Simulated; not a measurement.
The system is TePt.

```
CELL_PARAMETERS angstrom
7.04307 0.00000 0.00000
5.92804 3.80304 0.00000
5.92804 1.73806 3.38264
ATOMIC_POSITIONS crystal
Pt 0.12967 0.12967 0.12967
Pt 0.87033 0.87033 0.87033
Te 0.40200 0.40200 0.40200
Te 0.59800 0.59800 0.59800
```

The cell isn't the ideal one: another cell of the same crystal, with 4 atoms.

Base run:

```yaml
Program: an electronic-structure code
Functional: PBEsol
Potentials_or_basis: built-in PAW
Cutoff: "420 eV (not typed: the program's choice for these potentials)"
k_mesh: 8 × 8 × 8
Occupations: gaussian, width 0.05 eV
Spin: no spin polarisation
```

Its results: band gap on the k mesh none (metal or under the smearing width); pressure -0.4 GPa; largest force 0.188 eV/Å.

**Question.** The run is repeated on the same cell with these changes: functional from PBEsol to PBE; occupations from gaussian, width 0.05 eV to gaussian, width 0.1 eV. What comes out?

**Answer.** Band gap on the k mesh none (metal or under the smearing width); pressure 5.0 GPa; largest force 0.380 eV/Å.

Caveats: the PAW data sets come from PBE, with cores solved anew for the run's functional, which leaves a small shift of forces and pressure (some runs).

Wall-clock times with 4 atoms in the input: PBE single point, 6.5 s; PBEsol single point, 6.9 s. They ran on 2 threads of Arm Neoverse V1. The times give a sense of scale, and aren't a controlled comparison. The hosts were shared with other jobs. The program was a development build.
